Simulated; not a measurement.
# SrLiAlF6 (P-31c): the equilibrium volume

Aim: the volume at which the pressure of SrLiAlF6 (P-31c) vanishes.

Computed with an electronic-structure code (DFT r²SCAN, scalar-relativistic, plane waves, PAW, unless a step's input says otherwise).

4 further runs of the same task are left out: 2 that didn't finish, 2 set aside as unsound or not needed.

### 1 Starting point

Symmetry: P-31c, No. 163, trigonal system. The conventional cell has a = 5.040 Å, b = 5.040 Å, c = 10.247 Å, α = 90.00°, β = 90.00°, γ = 120.00°. Li (site symmetry 32) is surrounded by 6 F at 1.99 Å. Around Sr (site symmetry -3) lie 6 F at 2.42 Å. Al (site symmetry 32) is surrounded by 6 F at 1.81 Å. Around F (site symmetry 1) lie 1 Al at 1.81 Å and 1 Li at 1.99 Å and 1 Sr at 2.42 Å.

As a file:

```xyz
18
Lattice="5.0404 0.0000 0.0000 -2.5202 4.3651 0.0000 0.0000 0.0000 10.2466" Properties=species:S:1:pos:R:3 pbc="T T T"
Li    0.0000    2.9101    2.5617
Li    2.5202    1.4550    7.6850
Sr    0.0000    0.0000    0.0000
Sr    0.0000    0.0000    5.1233
Al    2.5202    1.4550    2.5617
Al    0.0000    2.9101    7.6850
F     1.8755    0.1219    1.5263
F     1.4768    2.8018    6.6496
F    -0.6447    4.2431    6.6496
F    -0.8322    1.6852    6.6496
F     3.3523    2.6799    3.5970
F     3.9970    1.5633    1.5263
F     1.6880    2.6799    1.5263
F     3.1649    0.1219    3.5970
F    -1.4768    2.8018    8.7203
F     1.0434    1.5633    3.5970
F     0.6447    4.2431    8.7203
F     0.8322    1.6852    8.7203
```

### 2 At the starting volume (r²SCAN, 6×6×2 mesh)

Input file input.yaml:

```yaml
crystal:
  lattice:
    - [5.0403757914, 0.0, 0.0]
    - [-2.5201878957, 4.36509348, 0.0]
    - [0.0, 0.0, 10.24660224]
  atoms:
    - { symbol: Li, position: [0.33333333, 0.66666667, 0.25] }
    - { symbol: Li, position: [0.66666667, 0.33333333, 0.75] }
    - { symbol: Sr, position: [0.0, 0.0, 0.0] }
    - { symbol: Sr, position: [0.0, 0.0, 0.5] }
    - { symbol: Al, position: [0.66666667, 0.33333333, 0.25] }
    - { symbol: Al, position: [0.33333333, 0.66666667, 0.75] }
    - { symbol: F, position: [0.38606777, 0.02793611, 0.14895323] }
    - { symbol: F, position: [0.61393223, 0.64186834, 0.64895323] }
    - { symbol: F, position: [0.35813166, 0.97206389, 0.64895323] }
    - { symbol: F, position: [0.02793611, 0.38606777, 0.64895323] }
    - { symbol: F, position: [0.97206389, 0.61393223, 0.35104677] }
    - { symbol: F, position: [0.97206389, 0.35813166, 0.14895323] }
    - { symbol: F, position: [0.64186834, 0.61393223, 0.14895323] }
    - { symbol: F, position: [0.64186834, 0.02793611, 0.35104677] }
    - { symbol: F, position: [0.02793611, 0.64186834, 0.85104677] }
    - { symbol: F, position: [0.38606777, 0.35813166, 0.35104677] }
    - { symbol: F, position: [0.61393223, 0.97206389, 0.85104677] }
    - { symbol: F, position: [0.35813166, 0.38606777, 0.85104677] }
basis:
  ecutwfc: 500
kpoints:
  mp_grid: { grid: [6, 6, 2] }
hamiltonian:
  xc: r2scan
scf:
  occupations: { method: gaussian, width: 0.1 }
output:
  forces: true
  stress: true
  eigenvalues: true
```

Command:

```
> dft run input.yaml --threads 8 --pin off --max-ram 14336MiB --backend cpu --events-out ev --progress --plain --runs-dir out
```

After this run come: Relaxing cell and atoms.

Q: Predict the outcome of this session. Wanted: volume; pressure; conventional cell; gap on the mesh.

As calculated:

| quantity | value |
| --- | --- |
| volume | 12.678 Å³/atom |
| pressure | -0.01 GPa |
| conventional cell | a = 5.060 Å, b = 5.060 Å, c = 10.293 Å, α = 90.00°, β = 90.00°, γ = 120.00° |
| gap on the mesh | 8.36 eV |

**Reading.** From the first run shown, the volume went from 12.52 to 12.68 Å³/atom (+1.2 %) in 2 runs, where the pressure is zero within 0.01 GPa.

The gaps are Kohn-Sham values of a semilocal functional, not quasiparticle or optical gaps. Such gaps usually fall short of the measured ones.

Wall times with 18 atoms in the input: r2SCAN single point, 4.7 s; r2SCAN cell relaxation, 27 s. They ran on 8 threads of Arm Neoverse V1. This isn't a like-for-like benchmark. The hosts were shared with other jobs. The program was a development build.
